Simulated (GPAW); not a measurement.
Runs of GPAW 26.7.0 on AgCl (Chlorargyrite). Symmetry: Fm-3m, No. 225, cubic system. The conventional cell has a = 5.470 Å, b = 5.470 Å, c = 5.470 Å, α = 90.00°, β = 90.00°, γ = 90.00°. Ag (site symmetry m-3m) is surrounded by 6 Cl at 2.73 Å. Cl (site symmetry m-3m) has 6 Ag at 2.73 Å as nearest neighbours. 

```tsv
level	gap on the mesh (eV)	pressure (GPa)	relaxed volume (Å³/atom)
PBEsol+D3(BJ)+ATM	0.70	0.0	(b)
PBEsol+D3	0.70	0.0	(a)
PBEsol	0.70	0.0	20.24
PBEsol+D4	0.70	0.1	19.68
PBEsol+D3(BJ)	0.71	0.0	19.44
```

Alike in all rows: task relaxation of cell and atoms; potentials or basis PAW data sets generated in the run's folder for this functional, pw; no spin polarisation; cell relaxed; k mesh 8 × 8 × 8; cutoff (eV) 600; smearing fermi-dirac 0.05 eV.

Q: Estimate the missing entries.

A: (a) 19.62; (b) 19.58.

Caveats: the real-space grid changes only in steps as the cell moves.

A k mesh can miss the band edges, and the runs leave out spin-orbit coupling on Ag.

Runs at the PBE level aren't shown here.

Timing: 5 timed runs behind this (inputs of 2 atoms) took 59 s to 1.8 min of wall time each (median 78 s), on one thread of Intel Xeon Platinum 8259CL (Skylake/Cascade Lake). The hosts were shared, so the times are rough.
